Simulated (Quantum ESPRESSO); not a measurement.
# YVO4 (I4_1/amd) in Quantum ESPRESSO: reference runs

Aim: a first look at YVO4 with PBE, on the cell as given.

Everything below comes from runs of Quantum ESPRESSO 7.5. Logs are shortened: lines on timing, memory, paths and dates and some standing lists are left out, and cuts for length are marked.

## (1) The crystal as given

Symmetry: I4_1/amd, No. 141, tetragonal system. Conventional cell: a = 7.100 Å, b = 7.100 Å, c = 6.270 Å, α = 90.00°, β = 90.00°, γ = 90.00°. Y (site symmetry -4m2) is surrounded by 8 O at 2.29 to 2.58 Å. Around V (site symmetry -4m2) lie 4 O at 1.64 Å. O (site symmetry m) has 1 V at 1.64 Å as nearest neighbours.

## (2) Single point, PBE, collinear spin, ferromagnetic start

Input file pw.in:

```
&CONTROL
  calculation = 'scf'
  prefix = 'pwscf'
  outdir = './tmp'
  pseudo_dir = './pseudo'
  tprnfor = .true.
  tstress = .true.
  disk_io = 'nowf'
/
&SYSTEM
  ibrav = 0
  nat = 12
  ntyp = 3
  ecutwfc = 55
  ecutrho = 440
  nbnd = 65
  occupations = 'smearing'
  smearing = 'fd'
  degauss = 0.00367493
  nspin = 2
  starting_magnetization(1) = 0
  starting_magnetization(2) = 0.1538
  starting_magnetization(3) = 0
/
&ELECTRONS
  conv_thr = 2.4d-09
  electron_maxstep = 120
  mixing_beta = 0.3
/
ATOMIC_SPECIES
Y     88.9058 Y_pbe_v1.uspp.F.UPF
V     50.9415 v_pbe_v1.4.uspp.F.UPF
O     15.9990 O.pbe-n-kjpaw_psl.0.1.UPF
CELL_PARAMETERS angstrom
  -3.5500000000    3.5500000000    3.1350000000
   3.5500000000   -3.5500000000    3.1350000000
   3.5500000000    3.5500000000   -3.1350000000
ATOMIC_POSITIONS crystal
Y      0.7500000000    0.2500000000    0.5000000000
Y      0.0000000000    0.0000000000    0.0000000000
V      0.2500000000    0.7500000000    0.5000000000
V      0.5000000000    0.5000000000    0.0000000000
O      0.6500000000    0.8400000000    0.1900000000
O      0.5900000000    0.9000000000    0.6900000000
O      0.6500000000    0.4600000000    0.8100000000
O      0.2100000000    0.9000000000    0.3100000000
O      0.1000000000    0.7900000000    0.6900000000
O      0.1600000000    0.3500000000    0.8100000000
O      0.1000000000    0.4100000000    0.3100000000
O      0.5400000000    0.3500000000    0.1900000000
K_POINTS automatic
6 6 6 0 0 0
```

Potentials or basis: SSSP 1.3 efficiency PBE.

The run is started by

```sh
$ OMP_NUM_THREADS=1 mpirun -n 2 pw.x -nk 2 -in pw.in > pw.out
```

pw.out:

```text
This program is part of the open-source Quantum ESPRESSO suite
     for quantum simulation of materials; please cite
         "P. Giannozzi et al., J. Phys.:Condens. Matter 21 395502 (2009);
         "P. Giannozzi et al., J. Phys.:Condens. Matter 29 465901 (2017);
         "P. Giannozzi et al., J. Chem. Phys. 152 154105 (2020);
     in publications or presentations arising from this work. More details at

     file O.pbe-n-kjpaw_psl.0.1.UPF: wavefunction(s)  2P renormalized
     Message from routine setup:
     using ibrav=0 with symmetry is DISCOURAGED, use correct ibrav instead

     K-points division:     npool     =       2
     Subspace diagonalization in iterative solution of the eigenvalue problem:
     a serial algorithm will be used

     G-vector sticks info
     --------------------
     sticks:   dense  smooth     PW     G-vecs:    dense   smooth      PW
     Sum        3945    1967    607               166451    58759   10191

     Using Slab Decomposition

     bravais-lattice index     =            0
     lattice parameter (alat)  =      11.1851  a.u.
     unit-cell volume          =    1066.4754 (a.u.)^3
     number of atoms/cell      =           12
     number of atomic types    =            3
     number of electrons       =        96.00
     number of Kohn-Sham states=           65
     kinetic-energy cutoff     =      55.0000  Ry
     charge density cutoff     =     440.0000  Ry
     scf convergence threshold =      2.4E-09
     mixing beta               =       0.3000
     number of iterations used =            8  plain     mixing
     Exchange-correlation= SLA  PW   PBX  PBC
                           (   1   4   3   4   0   0   0)

     celldm(1)=  11.185076  celldm(2)=   0.000000  celldm(3)=   0.000000
     celldm(4)=   0.000000  celldm(5)=   0.000000  celldm(6)=   0.000000

     crystal axes: (cart. coord. in units of alat)
               a(1) = (  -0.599775   0.599775   0.529660 )
               a(2) = (   0.599775  -0.599775   0.529660 )
               a(3) = (   0.599775   0.599775  -0.529660 )

     reciprocal axes: (cart. coord. in units 2 pi/alat)
               b(1) = (  0.000000  0.833646  0.944001 )
               b(2) = (  0.833646  0.000000  0.944001 )
               b(3) = (  0.833646  0.833646  0.000000 )

     PseudoPot. # 1 for Y  read from file:
     Y_pbe_v1.uspp.F.UPF
     Pseudo is Ultrasoft + core correction, Zval = 11.0
     Generated by new atomic code, or converted to UPF format
     Using radial grid of  885 points,  6 beta functions with:
                l(1) =   0
                l(2) =   0
                l(3) =   1
                l(4) =   1
                l(5) =   2
                l(6) =   2
[... 658 lines left out ...]
     5.5928   5.5928   5.6113   5.6113   5.6138   5.6138   5.9067   5.9067
    10.9068  10.9068  11.3577  11.3577  12.3354  12.3354  12.3864  12.3864
    12.9081  12.9081  13.3170  13.3170  13.7096  13.7096  14.0005  14.0005
    14.1019

 ------ SPIN DOWN ----------

          k = 0.0000 0.0000 0.0000 (  7309 PWs)   bands (ev):

   -56.5877 -56.5870 -33.6351 -33.6141 -30.7621 -30.7613 -30.6581 -30.6581
   -30.6520 -30.6520 -13.9617 -13.9617 -13.8347 -13.7079 -13.6799 -13.6799
   -10.2306  -9.5889  -9.2597  -9.1625  -9.1625  -9.1236  -8.8837  -8.8837
     2.4281   2.6498   2.6945   2.8556   2.8556   3.2190   3.5296   3.5769
     3.7898   3.7898   4.0578   4.1801   4.1801   4.2914   4.3621   5.3629
     5.3663   5.3663   6.0477   6.0477   6.1399   6.2351   6.2351   6.6942
     9.9003  10.9279  11.0227  11.1098  11.7993  12.2915  12.2915  12.7000
    12.7000  12.7207  12.9636  13.7714  13.9571  13.9571  13.9842  14.1521
    14.1827
[... 99 lines left out ...]
   -56.5874 -56.5872 -33.6282 -33.6227 -30.7603 -30.7600 -30.6568 -30.6567
   -30.6532 -30.6531 -13.9875 -13.9292 -13.8538 -13.7907 -13.7002 -13.6502
    -9.6017  -9.5589  -9.4389  -9.2577  -9.2416  -9.1239  -9.0597  -8.9585
     2.4959   2.7205   2.8893   2.9876   3.1793   3.3017   3.4230   3.5987
     3.6208   3.8608   3.9995   4.3370   4.4602   4.4956   4.7032   4.9083
     5.2025   5.3121   5.5296   5.5422   5.9779   6.0431   6.1433   6.3541
    10.6923  10.7963  11.0936  11.1488  11.8564  11.8592  12.1660  12.4847
    12.6579  12.9540  13.5176  13.6462  13.6547  13.7797  13.9972  14.0886
    14.4837

          k = 0.1389-0.1389 0.3147 (  7349 PWs)   bands (ev):

   -56.5876 -56.5871 -33.6334 -33.6174 -30.7602 -30.7601 -30.6578 -30.6578
   -30.6523 -30.6522 -13.9838 -13.9544 -13.8219 -13.7883 -13.6951 -13.6469
    -9.9354  -9.5883  -9.3016  -9.2697  -9.1450  -9.1188  -8.9563  -8.9254
     2.6353   2.6896   2.7768   3.0106   3.1956   3.2470   3.4213   3.4247
     3.6898   3.9260   4.0081   4.1601   4.2694   4.4194   4.5071   5.0311
     5.2281   5.2382   5.5983   5.6406   5.9556   6.3115   6.3232   6.5683
    10.4576  10.7704  10.8861  11.1107  12.1270  12.2928  12.3465  12.3607
    12.8327  12.8830  13.6236  13.6986  13.7998  13.8247  13.9084  13.9607
    14.3129
[... 219 lines left out ...]
   -56.5873 -56.5873 -33.6246 -33.6246 -30.7616 -30.7616 -30.6589 -30.6589
   -30.6512 -30.6512 -13.9825 -13.9825 -13.7773 -13.7773 -13.6629 -13.6629
    -9.8744  -9.8744  -9.2254  -9.2254  -9.1197  -9.1197  -8.9288  -8.9288
     2.7077   2.7077   2.8242   2.8242   3.0576   3.0576   3.8157   3.8157
     3.8708   3.8708   4.0510   4.0510   4.5249   4.5249   4.6801   4.6801
     5.5928   5.5928   5.6113   5.6113   5.6138   5.6138   5.9067   5.9067
    10.9067  10.9067  11.3577  11.3577  12.3353  12.3353  12.3863  12.3863
    12.9080  12.9081  13.3170  13.3170  13.7096  13.7096  14.0005  14.0005
    14.1019

     the Fermi energy is     8.3227 ev

!    total energy              =    -799.91786028 Ry
     estimated scf accuracy    <          9.5E-10 Ry
     smearing contrib. (-TS)   =      -0.00000000 Ry
     internal energy E=F+TS    =    -799.91786028 Ry

     The total energy is F=E-TS. E is the sum of the following terms:
     one-electron contribution =    -330.82101584 Ry
     hartree contribution      =     209.73909120 Ry
     xc contribution           =    -143.14541035 Ry
     ewald contribution        =    -459.55455435 Ry
     one-center paw contrib.   =     -76.13597093 Ry

     total magnetization       =     0.00 Bohr mag/cell
     absolute magnetization    =     0.00 Bohr mag/cell

     convergence has been achieved in  15 iterations

     negative rho (up, down):  4.605E-02 4.605E-02

     Forces acting on atoms (cartesian axes, Ry/au):

     atom    1 type  1   force =    -0.00000000   -0.00000000   -0.00000000
     atom    2 type  1   force =    -0.00000000    0.00000000    0.00000000
     atom    3 type  2   force =     0.00000000    0.00000000   -0.00000000
     atom    4 type  2   force =    -0.00000000   -0.00000000    0.00000000
     atom    5 type  3   force =     0.08921388    0.00000000    0.10677026
     atom    6 type  3   force =     0.00000000    0.08921388    0.10677026
     atom    7 type  3   force =    -0.08921388    0.00000000    0.10677026
     atom    8 type  3   force =    -0.00000000   -0.08921388    0.10677026
     atom    9 type  3   force =     0.08921388   -0.00000000   -0.10677026
     atom   10 type  3   force =    -0.00000000   -0.08921388   -0.10677026
     atom   11 type  3   force =    -0.08921388   -0.00000000   -0.10677026
     atom   12 type  3   force =     0.00000000    0.08921388   -0.10677026

     Total force =     0.393538     Total SCF correction =     0.000031

     Computing stress (Cartesian axis) and pressure

     negative rho (up, down):  4.605E-02 4.605E-02
          total   stress  (Ry/bohr**3)                   (kbar)     P=      130.09
   0.00079960  -0.00000000  -0.00000000          117.62       -0.00       -0.00
  -0.00000000   0.00079960   0.00000000           -0.00      117.62        0.00
  -0.00000000  -0.00000000   0.00105379           -0.00       -0.00      155.02

=------------------------------------------------------------------------------=
   JOB DONE.
=------------------------------------------------------------------------------=
```

Wall time 10 min (2 MPI ranks of Arm Neoverse V1, shared host); peak memory 1.3 GiB.

What came out:

```
Free energy                                           : -10883.4369 eV
Pressure                                              : 13.0 GPa
Largest force                                         : 3.577 eV/Å
Band gap on the k mesh                                : 3.21 eV, direct
Net moment                                            : 0.00 μB per cell
Absolute moment                                       : 0.00 μB per cell
Valence electrons inside the program's atomic spheres : Y 7.28; V 8.64; O 4.58
```

Forces in eV/Å, atoms in the order of the input:
```
Y    0.000  0.000  0.000
Y    0.000  0.000  0.000
V    0.000  0.000  0.000
V    0.000  0.000  0.000
O    2.294  0.000  2.745
O    0.000  2.294  2.745
O   -2.294  0.000  2.745
O    0.000 -2.294  2.745
O    2.294  0.000 -2.745
O    0.000 -2.294 -2.745
O   -2.294  0.000 -2.745
O    0.000  2.294 -2.745
```

Stress tensor (GPa, compression positive):
```
11.76  0.00  0.00
 0.00 11.76  0.00
 0.00  0.00 15.50
```

Caveat: forces of over 1 eV/Å show positions far from the minimum, so gaps and moduli don't describe the material at rest. A hybrid or GW would open this gap; PBE tends to underestimate it.
